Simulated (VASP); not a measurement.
# ZrSiS (P4/nmm) in VASP: single point with PBE

Aim: the single point of ZrSiS with PBE.

Everything below comes from runs of VASP 6.6.1. Logs are shortened: lines on timing, memory, paths and dates and some standing lists are left out, and cuts for length are marked.

### 1 The crystal as given

The structure is tetragonal, space group P4/nmm (No. 129). Conventional cell: a = 3.544 Å, b = 3.544 Å, c = 8.055 Å, α = 90.00°, β = 90.00°, γ = 90.00°. Zr (site symmetry 4mm) has 5 S at 2.65 to 2.82 Å and 4 Si at 2.82 Å as nearest neighbours. Si (site symmetry -4m2) is surrounded by 4 Si at 2.51 Å and 4 Zr at 2.82 Å. S (site symmetry 4mm) has 5 Zr at 2.65 to 2.82 Å as nearest neighbours.

### 2 Single point, PBE

INCAR reads:

```
SYSTEM = ZrSiS
PREC = Accurate
ENCUT = 520
EDIFF = 1E-6
ISMEAR = 0
SIGMA = 0.1
LREAL = .FALSE.
LASPH = .TRUE.
NELM = 100
ALGO = Normal
ISIF = 2
LWAVE = .FALSE.
LCHARG = .FALSE.
GGA = PE
NBANDS = 31
```

KPOINTS reads:

```
Automatic mesh
0
G
  6 6 2
  0 0 0
```

POSCAR reads:

```
ZrSiS
1.0
    3.5440000000      0.0000000000      0.0000000000
    0.0000000000      3.5440000000      0.0000000000
    0.0000000000      0.0000000000      8.0550000000
Zr Si S
2 2 2
Direct
    0.0000000000      0.5000000000      0.2725000000
    0.5000000000      0.0000000000      0.7275000000
    0.0000000000      0.0000000000      0.0000000000
    0.5000000000      0.5000000000      0.0000000000
    0.0000000000      0.5000000000      0.6220000000
    0.5000000000      0.0000000000      0.3780000000
```

Potentials or basis: VASP PAW PBE potentials, release 64 (Zr_sv, Si, S).

The run is started by

```sh
$ cat potpaw_PBE.64/Zr_sv/POTCAR potpaw_PBE.64/Si/POTCAR potpaw_PBE.64/S/POTCAR > POTCAR
$ mpirun -np 1 vasp_std > vasp.out
```

OUTCAR:

```text
SYSTEM = ZrSiS
   PREC = Accurate
   ENCUT = 520
   EDIFF = 1E-6
   ISMEAR = 0
   LREAL = .FALSE.
   LASPH = .TRUE.
   NELM = 100
   ISIF = 2
   GGA = PE

 ion  position               nearest neighbor table
   1  0.000  0.500  0.273-   6 2.65   6 2.65   6 2.65   6 2.65   5 2.82   3 2.82   4 2.82   4 2.82
                             3 2.82
   2  0.500  0.000  0.727-   5 2.65   5 2.65   5 2.65   5 2.65   6 2.82   3 2.82   3 2.82   4 2.82
                             4 2.82
   3  0.000  0.000  0.000-   4 2.51   4 2.51   4 2.51   4 2.51   2 2.82   2 2.82   1 2.82   1 2.82

   4  0.500  0.500  0.000-   3 2.51   3 2.51   3 2.51   3 2.51   2 2.82   1 2.82   1 2.82   2 2.82

   5  0.000  0.500  0.622-   2 2.65   2 2.65   2 2.65   2 2.65   1 2.82
   6  0.500  0.000  0.378-   1 2.65   1 2.65   1 2.65   1 2.65   2 2.82

  LATTYP: Found a simple tetragonal cell.
 ALAT       =     3.5440000000
 C/A-ratio  =     2.2728555305

  Lattice vectors:

 A1 = (   3.5440000000,   0.0000000000,   0.0000000000)
 A2 = (   0.0000000000,   3.5440000000,   0.0000000000)
 A3 = (   0.0000000000,   0.0000000000,   8.0550000000)

Analysis of symmetry for initial positions (statically):
=====================================================================
 Subroutine PRICEL returns:
 Original cell was already a primitive cell.

 Routine SETGRP: Setting up the symmetry group for a
 simple tetragonal supercell.

 Subroutine GETGRP returns: Found 16 space group operations
 (whereof  8 operations were pure point group operations)
 out of a pool of 16 trial point group operations.

The static configuration has the point symmetry D_2d.
 The point group associated with its full space group is D_4h.

Analysis of symmetry for dynamics (positions and initial velocities):
=====================================================================
 Subroutine PRICEL returns:
 Original cell was already a primitive cell.

 Routine SETGRP: Setting up the symmetry group for a
 simple tetragonal supercell.

 Subroutine GETGRP returns: Found 16 space group operations
 (whereof  8 operations were pure point group operations)
 out of a pool of 16 trial point group operations.

The dynamic configuration has the point symmetry D_2d.
 The point group associated with its full space group is D_4h.

[... 100 lines left out ...]
   NELM   =    100;   NELMIN=  2; NELMDL= -5     # of ELM steps
   EDIFF  = 0.1E-05   stopping-criterion for ELM
   LREAL  =      F    real-space projection
   EDIFFG = 0.1E-04   stopping-criterion for IOM
   NSW    =      0    number of steps for IOM
   IBRION =     -1    ionic relax: 0-MD 1-quasi-New 2-CG
   NFREE  =      0    steps in history (QN), initial steepest desc. (CG)
   ISIF   =      2    stress and relaxation
   ISYM   =      2    0-nonsym 1-usesym 2-fastsym
   POTIM  = 0.5000    time-step for ionic-motion
   TEBEG  =    0.0;   TEEND  =   0.0 temperature during run
   PSTRESS=    0.0 pullay stress
   NELECT =      44.0000    total number of electrons
   NUPDOWN=      -1.0000    fix difference up-down
   EMIN   =  10.00;   EMAX   =-10.00  energy-range for DOS
   EFERMI =   0.00;   METHOD = LEGACY
   ISMEAR =     0;   SIGMA  =   0.10  broadening in eV -4-tet -1-fermi 0-gaus
   EFERMI_NEDOS =   21; number of points for ismear=-14 and -15
   IALGO  =     38    algorithm
   IMIX   =      4    mixing-type and parameters
     AMIX     =   0.40;   BMIX     =  1.00
     AMIX_MAG =   1.60;   BMIX_MAG =  1.00
  volume/ion in A,a.u.               =      16.86       113.79
  Fermi-wavevector in a.u.,A,eV,Ry     =   1.240342  2.343906 20.931855  1.538448
  Thomas-Fermi vector in A             =   2.374787
   LORBIT       =      0    0 simple, 1 ext, 2 COOP (PROOUT), +10 PAW based schemes
   GGA     = PE    functional components
   LHFCALC =     F    Hartree Fock is set to
   AEXX    =    0.0000 exact exchange contribution
   IVDW    =     0    specifies the selected vdW correction
   LEPSILON=     F    determine dielectric tensor
   LRPA    =     F    only Hartree local field effects (RPA)
 non-spin polarized calculation
 Gauss-broadening in eV      SIGMA  =   0.10
  energy-cutoff  :      520.00
  volume of cell :      101.17
 maximum number of plane-waves:      2766
 NGX is ok and might be reduce to    28
   NGX = 13   NGY = 13   NGZ = 29

 number of electron      43.9999998 magnetization

 Free energy of the ion-electron system (eV)
  ---------------------------------------------------
  ext. energy  EPLUGINS =         0.00000000
  ---------------------------------------------------
  free energy    TOTEN  =       -43.46923702 eV

  energy without entropy =      -43.46343432  energy(sigma->0) =      -43.46633567

 E-fermi :   9.9247     XC(G=0): -11.2682

 val. band max:        9.8729935548   @ k =   0.1667   0.1667   0.5000
 cond. band min:       9.9661854482   @ k =   0.3333   0.0000   0.5000
 fundamental gap:      0.0931918934
 Fermi energy:         9.9247091497

 k-point     1 :       0.0000    0.0000    0.0000
  band No.  band energies     occupation
      1     -39.5908      2.00000
      2     -39.5890      2.00000
      3     -17.7141      2.00000
      4     -17.6526      2.00000
      5     -17.5749      2.00000
      6     -17.5749      2.00000
[... 669 lines left out ...]
     30      13.7610      0.00000
     31      14.7135      0.00000

------------------------ aborting loop because EDIFF is reached ----------------------------------------

  FORCE on cell =-STRESS in cart. coord.  units (eV):
  Direction    XX          YY          ZZ          XY          YZ          ZX
  --------------------------------------------------------------------------------------
  -------------------------------------------------------------------------------------
  Total        1.2975713      1.2975713      1.0723800      0.0000000      0.0000000     -0.0000000
  in kB       20.5489129     20.5489129     16.9826840      0.0000000      0.0000000     -0.0000000
  external PRESSURE =      19.3601699 kB  Pullay stress =       0.0000000 kB

 VOLUME and BASIS-vectors are now :
 -----------------------------------------------------------------------------
  energy-cutoff  :      520.00
  volume of cell :      101.17
      direct lattice vectors                 reciprocal lattice vectors
     3.544000000  0.000000000  0.000000000     0.282167043  0.000000000  0.000000000
     0.000000000  3.544000000  0.000000000     0.000000000  0.282167043  0.000000000
     0.000000000  0.000000000  8.055000000     0.000000000  0.000000000  0.124146493

 POSITION                                       TOTAL-FORCE (eV/Angst)
 -----------------------------------------------------------------------------------
      0.00000      1.77200      2.19499        -0.000000      0.000000     -0.331631
      1.77200      0.00000      5.86001         0.000000      0.000000      0.331631
      0.00000      0.00000      0.00000        -0.000000      0.000000      0.000000
      1.77200      1.77200      0.00000         0.000000      0.000000      0.000000
      0.00000      1.77200      5.01021         0.000000      0.000000     -0.106983
      1.77200      0.00000      3.04479        -0.000000      0.000000      0.106983
 -----------------------------------------------------------------------------------
    total drift:                               -0.000000      0.000000     -0.000000

  FREE ENERGIE OF THE ION-ELECTRON SYSTEM (eV)
  ---------------------------------------------------
  free  energy   TOTEN  =       -43.4692370241 eV

  energy  without entropy=      -43.4634343196  energy(sigma->0) =      -43.46633567
```

OSZICAR:

```text
N       E                     dE             d eps       ncg     rms          rms(c)
DAV:   1     0.314846848369E+03    0.31485E+03   -0.21721E+04  1240   0.133E+03
DAV:   2    -0.202078080935E+02   -0.33505E+03   -0.32225E+03  1467   0.340E+02
DAV:   3    -0.449481784127E+02   -0.24740E+02   -0.24501E+02  2025   0.741E+01
DAV:   4    -0.464039943110E+02   -0.14558E+01   -0.14525E+01  1825   0.162E+01
DAV:   5    -0.464709470072E+02   -0.66953E-01   -0.66948E-01  1827   0.278E+00    0.226E+01
DAV:   6    -0.434450729486E+02    0.30259E+01   -0.10522E+01  1522   0.146E+01    0.985E+00
DAV:   7    -0.434770608864E+02   -0.31988E-01   -0.89626E-01  1914   0.389E+00    0.481E+00
DAV:   8    -0.434692676038E+02    0.77933E-02   -0.60517E-02  1520   0.133E+00    0.363E-01
DAV:   9    -0.434689589104E+02    0.30869E-03   -0.56221E-03  1906   0.336E-01    0.242E-01
DAV:  10    -0.434691984227E+02   -0.23951E-03   -0.82580E-04  1675   0.199E-01    0.642E-02
DAV:  11    -0.434692368400E+02   -0.38417E-04   -0.83311E-05  1747   0.615E-02    0.283E-02
DAV:  12    -0.434692370241E+02   -0.18414E-06   -0.61711E-06  1491   0.136E-02
   1 F= -.43469237E+02 E0= -.43466336E+02  d E =-.580270E-02
```

stdout:

```text
POSCAR found type information on POSCAR ZrSiS
 POSCAR found :  3 types and       6 ions
 scaLAPACK will be used
 LDA part: xc-table for (Slater+PW92), standard interpolation
 POSCAR, INCAR and KPOINTS ok, starting setup
 FFT: planning ... GRIDC
 FFT: planning ... GRID_SOFT
 FFT: planning ... GRID
 WAVECAR not read
 entering main loop
```

It took 41 s on 1 thread of Intel Xeon Platinum 8488C (Sapphire Rapids), shared host; peak memory 0.23 GiB.

Results:

| Item | Value |
| --- | --- |
| Free energy | -43.4692 eV |
| Pressure | 1.9 GPa |
| Largest force | 0.332 eV/Å |
| Band gap on the k mesh | none (metal or under the smearing width) |

Forces on the atoms (eV/Å):
```
Zr   0.000  0.000 -0.332
Zr   0.000  0.000  0.332
Si   0.000  0.000  0.000
Si   0.000  0.000  0.000
S    0.000  0.000 -0.107
S    0.000  0.000  0.107
```

Stress tensor (GPa, compression positive):
```
2.05 0.00 0.00
0.00 2.05 0.00
0.00 0.00 1.70
```

Caveat: the k mesh is coarse (spacing up to 0.39 Å⁻¹), so the values aren't converged.
